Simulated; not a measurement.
**Al2CdS4 (I-4): zone-centre phonons and dielectric response**

Perturbation theory with PBEsol on the PBEsol cell, ground state and force constants on a 6×6×6 mesh. No spin polarisation and no zero-point or thermal motion.

It is tetragonal, I-4 (No. 82); a = 5.525 Å, c = 10.138 Å in the conventional setting, 22.11 Å³ an atom. Around Al lie 4 S at 2.26 Å; around Cd lie 4 S at 2.52 Å; around S lie 2 Al at 2.26 Å and 1 Cd at 2.52 Å.

```cif
data_structure
_symmetry_space_group_name_H-M 'I-4'
_symmetry_Int_Tables_number 82
_cell_length_a 5.5253
_cell_length_b 5.5253
_cell_length_c 10.1382
_cell_angle_alpha 90.000
_cell_angle_beta 90.000
_cell_angle_gamma 90.000
_cell_volume 309.50
loop_
_atom_site_label
_atom_site_type_symbol
_atom_site_symmetry_multiplicity
_atom_site_Wyckoff_symbol
_atom_site_fract_x
_atom_site_fract_y
_atom_site_fract_z
_atom_site_occupancy
Al1 Al 2 c 0.00000 0.50000 0.25000 1
Al2 Al 2 b 0.50000 0.50000 0.00000 1
Cd1 Cd 2 a 0.00000 0.00000 0.00000 1
S1 S 8 g 0.77220 0.23190 0.36391 1
```

Optical modes without the longitudinal term:
```tsv
ω (cm⁻¹)	degeneracy	IR intensity, summed over the level ((D/Å)²/amu)
88	2	1.02
95	1	0.16
173	2	0.27
192	1	1.79
210	1	0.00
253	2	4.40
283	1	3.32
301	1	0.00
359	1	0.00
393	1	9.44
416	2	21.13
443	2	17.70
444	1	8.16
```

All optical modes at Γ are real, from 88 to 444 cm⁻¹ without the longitudinal term; this says nothing of other wave vectors. With the long-range field the highest mode reaches 488 cm⁻¹. Of the real levels 10 are infrared active, the strongest at 416 cm⁻¹.

The clamped-ion dielectric constant comes out as 5.32 along x and y, 5.20 along z. With the ions relaxed, ε⁰ is 8.2 along x and y, 8.1 along z. Born charges, averaged over directions: Al +2.51 to +2.58, Cd +2.11, S -1.80 e.

For comparison, on the r2SCAN cell the mean ε∞ is 5.03 with PBE.

Timing: 6 timed runs behind this needed 20 s to 9.7 min of wall time each (median 60 s), on 2 threads of AMD EPYC 7R13 (Zen 3). Among them: PBE band structure (7 atoms), 20 s; PBE relaxation (7 atoms), 35 s; PBEsol relaxation (7 atoms), 37 s; r2SCAN relaxation (7 atoms), 82 s; PBEsol phonon run, 9.7 min. Launch command: `dft run input.yaml --threads 2 --pin off --max-ram 29491MiB --backend cpu --events-out ev --progress --plain --runs-dir out`. The times give a sense of scale, and aren't a controlled comparison. The hosts were shared, so the times are rough. The program was a development build.
